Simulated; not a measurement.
## Bi: equation of state with r2SCAN

The system is Bi.

```
CELL_PARAMETERS angstrom
2.26750 1.30914 3.93800
-2.26750 1.30914 3.93800
0.00000 -2.61828 3.93800
ATOMIC_POSITIONS crystal
Bi 0.76600 0.76600 0.76600
Bi 0.23400 0.23400 0.23400
```

| Property | Result |
| --- | --- |
| Program | unnamed code |
| Task | equation of state |
| Functional | r2SCAN |
| Potentials or basis | all-electron LAPW, scalar-relativistic |
| Basis error allowed | 0.001 eV/atom |
| k mesh | 7 × 7 × 7 |
| Occupations | fermi-dirac, width 0.05 eV |
| Spin | no spin polarisation |

```
Equilibrium volume                        : 35.92 Å³/atom
Bulk modulus at fixed shape and positions : 47 GPa
Pressure derivative of the bulk modulus   : 4.6
```

Energy against volume, from the lowest point:
```
volume (Å³/atom)  energy (meV/atom)
          32.965              42.23
          33.667              23.61
          34.368              10.72
          35.070               3.04
          35.771               0.00
          36.472               1.10
          37.174               5.92
```

All runs of the series together: 58 s on 1 thread of AMD EPYC 9R45 96-Core Processor (Zen 5), on a shared host.

Caveat: the cell was scaled at fixed shape and fractional positions, which overstates the stiffness of a crystal with free parameters, most of all of layers and chains.
